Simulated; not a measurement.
# CSO: the effect of functional

Crystal: CSO.

```xyz
3
Lattice="3.3586 1.9391 2.0632 -3.3586 1.9391 2.0632 0.0000 -3.8782 2.0632" Properties=species:S:1:pos:R:3 pbc="T T T"
S     0.0000    0.0000    3.3486
O     0.0000    0.0000    6.1370
C     0.0000    0.0000    4.9375
```

The cell comes from a database or a generator and needn't be the stable form of this composition.

The cell isn't the ideal one: volume scaled by 1.06.

Alike in all runs:

```yaml
Program: an electronic-structure code
Task: single point
Potentials_or_basis: all-electron LAPW, scalar-relativistic
Basis_error_allowed: 0.002 eV/atom
k_mesh: 7 × 7 × 7
Occupations: fermi-dirac, width 0.05 eV
Spin: no spin polarisation
```

| functional | cutoff | gap on the mesh (eV) | pressure (GPa) | largest force (eV/Å) |
| --- | --- | --- | --- | --- |
| LDA | 761 eV (chosen from the basis error) | ? | ? | ? |
| PBEsol | 758 eV (chosen from the basis error) | 4.76 | -3.9 | 2.95 |
| r2SCAN | 757 eV (chosen from the basis error) | 5.21 | -5.0 | 3.67 |

What does the run with functional LDA give?

gap on the mesh 4.65 eV; pressure -5.3 GPa; largest force 3.41 eV/Å.

Caveats: an odd mesh through Γ misses points on the zone boundary, where band edges often lie; forces of over 1 eV/Å show positions far from the minimum, so gaps and moduli don't describe the material at rest.

Wall-clock times with 3 atoms in the input: PBEsol single point, 64 s; LDA single point, 74 s; r2SCAN single point, 79 s. They ran on 2 threads of AMD EPYC 7R43 (Zen 3). Launch command: `dft run input.yaml --threads 2 --pin off --max-ram 6144MiB --backend cpu --events-out ev --progress --plain --runs-dir out`. The times give a sense of scale, and aren't a controlled comparison. The hosts were shared, and the program was a development build.
